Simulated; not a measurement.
LiHg: stiffness from a series of strains

```
CELL_PARAMETERS angstrom
3.28700 0.00000 0.00000
0.00000 3.28700 0.00000
0.00000 0.00000 3.28700
ATOMIC_POSITIONS crystal
Li 0.00000 0.00000 0.00000
Hg 0.50000 0.50000 0.50000
```

Atom numbers follow the list: Li1, Hg2.

The cell is COD entry 9008816, as deposited and not checked against the literature; nothing was relaxed.

No spin–orbit coupling, which matters for the heavy atoms here.

The calculation used DFT, PBEsol, all-electron LAPW, scalar-relativistic.

Settings: a Γ-centred 12×12×12 k mesh, Fermi–Dirac smearing of 0.05 eV, basis error target 0.25 meV/atom, no spin polarisation.

The strain is applied along the Cartesian axes of the cell as listed (the other components stay zero). Fractional coordinates are held (clamped ions).

σ is the change of stress from the unstrained cell, whose pressure is -1.02 GPa (positive in compression); in σ tension is positive, so slopes are stress–strain coefficients at that pressure. In a metal the k mesh adds noise.

Only quantities that a quadratic follows smoothly over the whole series are listed; rougher ones are left out.

```
εxx = εyy  σzz (GPa)  σxx (GPa)
  -0.0200      -1.50      -1.63
   0.0000       0.00       0.00
   0.0100       0.63       0.66
   0.0200       1.23       1.22
```

**Question.** Fit the series and read off the stiffness at zero strain.

**Answer.** Least-squares fits y = p0 + p1 x + p2 x² to the rows give σzz (GPa): p1 = 68.1, p2 = -320; σxx (GPa): p1 = 71.2, p2 = -510. So 2 C12 = 68 GPa and C11 + C12 = 71 GPa.

**Question.** One run, at εxx = εyy = -0.0100, is withheld. Predict its row.

**Answer.** The fits give -0.72, -0.76; the run gave -0.71, -0.76.

Run times: 5 timed runs behind this (inputs of 2 atoms) needed 11 to 39 s of wall time each (median 28 s), on one thread of Intel Xeon 6975P-C (Granite Rapids) or Intel Xeon Platinum 8488C (Sapphire Rapids). Launch command: `dft run input.yaml --threads 1 --pin off --max-ram 3072MiB --backend cpu --events-out ev --progress --plain --runs-dir out`. The hosts were shared, so the times are rough. The program was a development build.
